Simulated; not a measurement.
SnS:

```xyz
4
Lattice="2.0740 -5.7400 0.0000 2.0740 5.7400 0.0000 0.0000 0.0000 4.1770" Properties=species:S:1:pos:R:3 pbc="T T T"
Sn    2.0740    4.3624    3.1327
Sn    2.0740   -4.3624    1.0442
S     2.0740    1.7335    3.1327
S     2.0740   -1.7335    1.0442
```

Measurements of this composition are mostly on another form, of space group No. 62.

Base run:

```yaml
Program: an electronic-structure code
Functional: PBE0
Potentials_or_basis: built-in PAW
Cutoff: "420 eV (not typed: the program's choice for these potentials)"
k_mesh: 6 × 6 × 4
Occupations: fermi-dirac, width 0.05 eV
Spin: no spin polarisation
```

Its results: band gap on the k mesh 1.84 eV, indirect (least direct gap 2.37 eV); pressure -3.0 GPa; largest force 0.729 eV/Å.

Problem. The run is repeated on the same cell with these changes: functional from PBE0 to HSE06. What comes out?

Solution. Band gap on the k mesh 1.24 eV, indirect (least direct gap 1.79 eV); pressure -3.0 GPa; largest force 0.702 eV/Å.

Caveats: the k mesh misses the band edges, so the gap on the mesh is wider than the one along the path; spin-orbit coupling is left out, which moves the levels of the heavy elements; the cell was measured hot, at 905 K; the PAW data sets come from PBE, with cores solved anew for the run's functional, which leaves a small shift of forces and pressure; the thresholds are loose for stress.

Wall-clock times with 4 atoms in the input: HSE06 band structure, 1.7 min; PBE0 band structure, 2.1 min. They ran on one NVIDIA H100 GPU, with 2 threads of AMD EPYC 7R13 (Zen 3). Each time covers all that its run computed. The hosts were shared with other jobs. The program was a development build.
